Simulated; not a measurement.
The geometry is COD entry 1523563, unchecked; take it as a test cell.

An input for LuPt3 and the output that it gave: DFT, PBE, PAW with the program's default frozen-core files, scalar-relativistic.

```yaml
crystal:
  lattice:
    - [4.027, 0.0, 0.0]
    - [0.0, 4.027, 0.0]
    - [0.0, 0.0, 4.027]
  atoms:
    - { symbol: Lu, position: [0.0, 0.0, 0.0] }
    - { symbol: Pt, position: [0.0, 0.5, 0.5] }
    - { symbol: Pt, position: [0.5, 0.0, 0.5] }
    - { symbol: Pt, position: [0.5, 0.5, 0.0] }
kpoints:
  mp_grid: { grid: [8, 8, 8] }
  band_path:
    path:
      - [0.0, 0.0, 0.0]
      - [0.0, 0.5, 0.0]
      - [0.5, 0.5, 0.0]
      - [0.0, 0.0, 0.0]
      - [0.5, 0.5, 0.5]
      - [0.0, 0.5, 0.0]
      - [0.5, 0.5, 0.5]
      - [0.5, 0.5, 0.0]
    npoints: 8
scf:
  occupations: { method: fermi_dirac, width: 0.03 }
hamiltonian:
  xc: pbe
  pseudopotentials: { kind: paw }
output:
  forces: true
  stress: true
  eigenvalues: true
  efg: { contact_densities: true }
  populations: true
  bader: true
  dos: { projected: true, de: 0.2, e_range: [-14, 8] }
```

Output:

```
Lu: projections on atomic orbitals take those of the free atom [Kr 4d10] 4f14 5s2 5p6 5d1 6s2, of charge +0.00 (hamiltonian.pseudopotentials.projection_atoms); the dataset's partial waves leave at most 5.1e-5 of an orbital's norm unspanned inside its sphere
Lu, Pt: output.efg is read without spin–orbit coupling, which moves field gradients at and beside such atoms by some per cent and up to a factor of two; PAW files take it under magnetization.noncollinear and magnetization.spin_orbit
Engine: dft
Pseudopotentials: kind: paw
Pseudopotential: Lu, paw, valence charge 25, recommended cutoff 420 eV (normal)
Pseudopotential: Pt, paw, valence charge 18, recommended cutoff 420 eV (normal)
Functional definition: PBE
  parameter kappa = 0.804
  parameter beta = 0.06672455060314922
  exchange = pbe_x(kappa = kappa, mu = beta*pi^2/3)
  correlation = pbe_c(beta = beta)
Crystal: 4 atoms, lattice volume = 65.305 Å³
Basis set: ecut = 420 eV, 1309 PW (Γ), exchange–correlation on 54×54×54 points (8 copies of the dense FFT grid, shifted against one another)
Bands: 48, of which v1, the nominal top of the filled ones, is band 40 counted from 1 (39 counted from 0)
Symmetry: 48 space group operations
Space group: Pm-3m (ITA 221), of the structure as read, at distance tolerance 4.0e-5 Å
k-points: 35 of 512
Non-local potential: Lu, projectors of the file, l = 0: 3, l = 1: 2, l = 2: 2, l = 3: 3
Non-local potential: Pt, projectors of the file, l = 0: 3, l = 1: 2, l = 2: 2, l = 3: 1
PAW form: soft (Blöchl's): semilocal exchange-correlation on the pseudo side does not see the compensation charge
PAW one-centre angular grid: Lu, 590 points (default); XC on 64 Gauss nodes
PAW one-centre angular grid: Pt, 590 points (default); XC on 64 Gauss nodes
Initial density: superposition of atomic densities (neutral atoms: chi_scale 0, normalization atom), corrected by the library's trained network
Initial wavefunctions: pseudopotential atomic-orbital guess
Functional: x = pbe(κ = 0.804, μ = 0.2195149727645171), c = pbe(β = 0.06672455060314922)
SCF iter   1: F=—  HF=-52305.475321 eV  |F-HF|=—  |Δ(HF+E_count)|=         —  Δρ=2.60e-3  dr2=3.49e-3  ethr=1.77e-3  ⟨swp⟩=6.2  Hψ=7452  notcnv=0  defer=2
preconditioner: auto → Kerker (q_TF=auto, 2.816 Å⁻¹)  [metal: Δε(μ)=0.008 eV  Ē_g=10.888 eV  σ=0.030 eV  W_gap=0.06  n_scr=26 (ndim 8)  ℏωp=33.5 eV  f_vac=0.000  D(μ)=4.60/eV (n_scr^D=56)]
SCF iter   2: F=—  HF=-52305.475092 eV  |F-HF|=—  |Δ(HF+E_count)|=   2.29e-4  Δρ=1.54e-3  dr2=1.54e-3  ethr=4.41e-6  ⟨swp⟩=3.1  Hψ=4397  notcnv=0  defer=60
SCF iter   3: F=—  HF=-52305.475147 eV  |F-HF|=—  |Δ(HF+E_count)|=   5.51e-5  Δρ=3.11e-4  dr2=7.92e-5  ethr=1.95e-6  ⟨swp⟩=2.0  Hψ=2480  notcnv=0  defer=60
SCF iter   4: F=—  HF=-52305.475158 eV  |F-HF|=—  |Δ(HF+E_count)|=   1.11e-5  Δρ=1.99e-4  dr2=3.68e-5  ethr=1.00e-7  ⟨swp⟩=2.7  Hψ=3132  notcnv=0  defer=60
SCF iter   5: F=—  HF=-52305.475151 eV  |F-HF|=—  |Δ(HF+E_count)|=   6.47e-6  Δρ=9.12e-5  dr2=4.02e-6  ethr=4.66e-8  ⟨swp⟩=2.9  Hψ=3104  notcnv=0  defer=60
SCF iter   6: F=—  HF=-52305.475145 eV  |F-HF|=—  |Δ(HF+E_count)|=   6.74e-6  Δρ=4.08e-5  dr2=1.01e-6  ethr=5.09e-9  ⟨swp⟩=2.9  Hψ=3213  notcnv=0  defer=60
SCF iter   7: F=-52305.475144 eV  HF=-52305.475144 eV  |F-HF|=3.34e-8  |Δ(HF+E_count)|=   6.23e-7  Δρ=1.41e-5  dr2=9.58e-8  ethr=1.27e-10  ⟨swp⟩=10.5  Hψ=11499  notcnv=0
SCF 1 converged in 7 iterations: F = -52305.475144 eV  dr2 = 9.58e-8
  greatest PAW one-centre occupation: 1.000 electrons in one spin orbital (limit 2), on the Pt atom at site 3 (counted from 0), in its partial waves of l = 0
NSCF: frozen V_eff on 57 k-points
SCF converged after 7 iterations
Free energy (F): -52305.475144 eV
Harris-Foulkes:  -52305.475144 eV  (|F-HF|=3.34e-8)
Internal energy: -52305.462280 eV  (E = F + TS)
E sigma→0 (E₀):  -52305.468712 eV
Entropy (-TS):   -0.012864 eV (-3.216 meV/atom)
Fermi energy:    22.113048 eV
--- Per-component energies (eV) ---
  E_band       = -208.040563
  E_kinetic    = 2342.918188
  E_local      = -10242.269322  (includes V_loc(G=0)·N_el)
  E_nonlocal   = 1174.600071
  E_hartree    = 4103.944567
  E_xc         = -1009.193429
  E_vxc        = -1174.359965  (∫ρ·V_xc dr)
  E_paw        = -35737.604983  (= ΣΔE_a)
  E_vpaw       = -516.815313  (= ΣTr[D̂ρ^β])
  E_aug_tail   = 0.000725  (compensation charges beyond the density's cutoff)
  E_ewald      = -12937.858097
  E_smearing   = -0.012864  (= −TS)
  E_closure    = 0.000000  (closes the sum)
  Σ components = -52305.475144   (vs F -52305.475144, Δ=0.00e0)
--- Forces (eV/Å), atoms counted from 1 ---
  atom   1  Lu     0.00000000     0.00000000    -0.00000000
  atom   2  Pt     0.00000000    -0.00000000    -0.00000000
  atom   3  Pt     0.00000000    -0.00000000     0.00000000
  atom   4  Pt     0.00000000     0.00000000    -0.00000000
  max |Σ_I F_I| component: 9.89e-29 eV/Å
--- Stress (GPa, compression-positive) ---
        8.779802       0.000000      -0.000000
        0.000000       8.779802       0.000000
        0.000000       0.000000       8.779802
  P = ⅓ Tr σ = 8.7798 GPa (87.798 kbar)
--- PAW observables at the nuclei: V_zz in 10²¹ V/m², potentials from the cell's mean, atoms counted from 1 ---
  atom   1  Lu V_zz =    -0.000000   η = 0.0000   by run symmetry: forbidden
            electrostatic potential = -13881.992039 V   contact ρ = 6964928.107221 e/Å³
  atom   2  Pt V_zz =    -6.135784   η = 0.0000   by run symmetry: allowed
            electrostatic potential = -16127.149195 V   contact ρ = 12084552.512585 e/Å³
  atom   3  Pt V_zz =    -6.135784   η = 0.0000   by run symmetry: allowed
            electrostatic potential = -16127.149195 V   contact ρ = 12084552.512585 e/Å³
  atom   4  Pt V_zz =    -6.135784   η = 0.0000   by run symmetry: allowed
            electrostatic potential = -16127.149195 V   contact ρ = 12084552.512585 e/Å³
--- Band table (eV; the first three rows and the last of 35) ---
  k-point 0: bands = ["-76.0183", "-75.9957", "-75.9957", "-32.8041", "-30.3668", "-30.3668", "-30.3668", "-30.2156", "-30.2156", "-30.2156", "-30.1273", "-30.1273", "-30.1273", "-3.5980", "-3.5980", "-3.5980", "13.1584", "16.1112", "16.1615", "16.1615", "16.5900", "16.5900", "16.5900", "18.4220", "18.4220", "18.4220", "18.4340", "18.4340", "18.4340", "18.4389", "19.4218", "19.4218", "19.4218", "21.0954", "21.0954", "22.0507", "22.5394", "22.5394", "22.5394", "24.8811", "24.8811", "24.8811", "26.4945", "26.4945", "29.4744", "29.4744", "29.4744", "32.7762"]
  k-point 1: bands = ["-76.0175", "-75.9965", "-75.9957", "-32.8050", "-30.3616", "-30.3616", "-30.3574", "-30.2170", "-30.2170", "-30.2159", "-30.1361", "-30.1311", "-30.1311", "-3.6147", "-3.6004", "-3.6004", "13.3730", "16.2162", "16.2725", "16.3209", "16.6541", "16.7142", "16.7142", "18.4079", "18.4079", "18.4157", "18.4344", "18.4353", "18.4353", "18.4393", "19.3211", "19.5063", "19.5063", "20.9498", "21.1158", "21.8907", "21.9473", "21.9473", "22.5399", "23.6306", "25.1940", "25.1940", "26.4299", "27.0335", "29.3102", "29.3102", "29.4111", "30.9267"]
  k-point 2: bands = ["-76.0154", "-75.9986", "-75.9957", "-32.8070", "-30.3479", "-30.3479", "-30.3306", "-30.2216", "-30.2216", "-30.2168", "-30.1614", "-30.1403", "-30.1403", "-3.6547", "-3.6061", "-3.6061", "13.9879", "16.4140", "16.6157", "16.7699", "16.8305", "17.0776", "17.0776", "18.3807", "18.3807", "18.3956", "18.4315", "18.4402", "18.4402", "18.4412", "19.0565", "19.6878", "19.6878", "20.5520", "20.9009", "20.9009", "21.1221", "21.4698", "21.7683", "22.5411", "25.2424", "25.2424", "26.2396", "27.1061", "29.2753", "29.4841", "29.6248", "29.6248"]
  k-point 34: bands = ["-76.0032", "-76.0032", "-76.0032", "-32.8007", "-30.4450", "-30.3386", "-30.3386", "-30.3386", "-30.1442", "-30.1442", "-30.1322", "-30.1322", "-30.1322", "-3.6471", "-3.6471", "-3.6471", "15.8061", "15.8061", "15.8061", "16.3822", "18.3975", "18.4262", "18.4262", "18.4262", "18.4389", "18.4389", "18.4389", "18.5838", "18.5838", "18.5838", "19.4176", "19.4176", "19.4176", "19.9644", "19.9644", "21.9036", "22.1153", "22.1153", "22.1153", "23.0878", "23.0878", "23.0878", "25.0403", "25.0403", "25.0403", "28.8237", "28.8237", "31.9842"]
--- Löwdin populations: 4 sites ---
  site symbol       q [e]
     0     Lu     25.2864
     1     Pt     17.7701
     2     Pt     17.7701
     3     Pt     17.7701
  spilling = 0.005106 (of n_electrons = 79.000000)
--- Bader charges: 4 sites ---
  site symbol  charge [e]  shift [e]
     0     Lu      1.6576     0.0002
     1     Pt     -0.5525     0.0001
     2     Pt     -0.5525     0.0001
     3     Pt     -0.5525     0.0001
  estimated error of the sums over rays = 2.3e-4 e
```

Spin polarisation is left out, and whether a magnetic state lies lower isn't shown here.

Time and hardware: the run behind this (4 atoms in its input) took 16 s on one thread (processor not recorded). The program was a development build.
